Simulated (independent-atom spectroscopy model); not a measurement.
Simulated characterisation of CuNi

Density 9.374 g/cm³ (from a DFT-relaxed cell); formula mass 122 g/mol; mass fractions Cu 52.0 %, Ni 48.0 %.

**Photoelectron survey.** Simulated without chemical shifts from Dirac-Slater cross sections, dipole angular factors and TPP-2M paths; analyser transmission is flat. The TPP-2M gap parameter is set to 0, which shortens the paths if the solid is an insulator. At this photon energy non-dipole terms are ignored and TPP-2M is extrapolated. Listed are full shells bound by more than 14 eV, with kinetic energy above 150 eV and area above 1 % of the strongest (a doublet is listed only if both partners pass the cuts on binding and kinetic energy, and then whole if its stronger partner passes 1 %); Auger lines and the 2s levels of N, O and F are left out, and shallow levels are bands in real solids.

Conditions: photon energy 5414.7 eV, 54.7° between source and analyser.

| binding energy (eV) | assignment | relative intensity |
| --- | --- | --- |
| 66.2 | Ni 3p3/2 | 10.1 |
| 68.0 | Ni 3p1/2 | 5.4 |
| 75.1 | Cu 3p3/2 | 11.8 |
| 77.3 | Cu 3p1/2 | 6.4 |
| 110.8 | Ni 3s | 15.6 |
| 122.5 | Cu 3s | 17.2 |
| 852.7 | Ni 2p3/2 | 71.4 |
| 870.0 | Ni 2p1/2 | 38.2 |
| 932.7 | Cu 2p3/2 | 84.4 |
| 952.3 | Cu 2p1/2 | 45.2 |
| 1008.6 | Ni 2s | 91.7 |
| 1096.7 | Cu 2s | 100.0 |

**Electron-excited X-ray lines.** Calculated thin-foil intensities (RBEB ionisation, xraylib yields and rates) for an ideal detector. Only a fixed set of main lines is modelled (Kα, Kβ; from Sc Lℓ, Lη, Lα, Lβ1-4,6,15, Lγ1-3; from Gd Mα and Mβ, which are rough), and Siegbahn partners within 80 eV are merged at their weighted mean. Lines under 0.5 % are left out.

Conditions: 120 keV beam, spectrum up to 40 keV.

```tsv
energy (keV)	assignment	relative intensity
0.743	Ni Lℓ	6.8
0.760	Ni Lη	1.7
0.811	Cu Lℓ	6.2
0.831	Cu Lη	1.5
0.851	Ni Lα1,2	91.6
0.868	Ni Lβ1	25.2
0.930	Cu Lα1,2	100.0
0.940	Ni Lβ3,4	4.9
0.949	Cu Lβ1	25.7
1.023	Cu Lβ3,4	5.0
7.472	Ni Kα1,2	89.4
8.041	Cu Kα1,2	86.6
8.265	Ni Kβ1,3	12.1
8.905	Cu Kβ1,3	11.6
```
